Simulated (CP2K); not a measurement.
Crystal: ScCu.

```
Cu Sc
1.0
     3.25600    0.00000    0.00000
     0.00000    3.25600    0.00000
     0.00000    0.00000    3.25600
Cu Sc
1 1
Direct
  0.00000 0.00000 0.00000
  0.50000 0.50000 0.50000
```

Program: CP2K 2026.2. Alike in all runs: task single point; potentials or basis POTENTIAL_UZH Cu GTH-PBE-q11, Sc GTH-PBE-q11; TZVP-MOLOPT-PBE-GTH basis; no spin polarisation; cell as given; k mesh 8 × 8 × 8; smearing fermi-dirac 0.05 eV.

Problem. Order these runs on this cell by their pressure, lowest first.
A. level optB88-vdW; cutoff of the non-local correlation (Ry) 300
B. level LDA
C. level r2SCAN

Solution. B (-7.2 GPa), C (-3.8 GPa), A (-0.8 GPa).

Caveats: the potentials were made for another functional, which shifts forces and pressure; the basis of atomic orbitals isn't converged, which shifts pressures, moduli and gaps.

Runs at the PBE level aren't shown here.

Wall-clock times with 2 atoms in the input: LDA single point, 1.7 min; optB88-vdW single point, 2.1 min; r2SCAN single point, 4.2 min. They ran on one thread of Arm Neoverse V2. Each time covers all that its run computed. The hosts were shared with other jobs, which can slow a run.
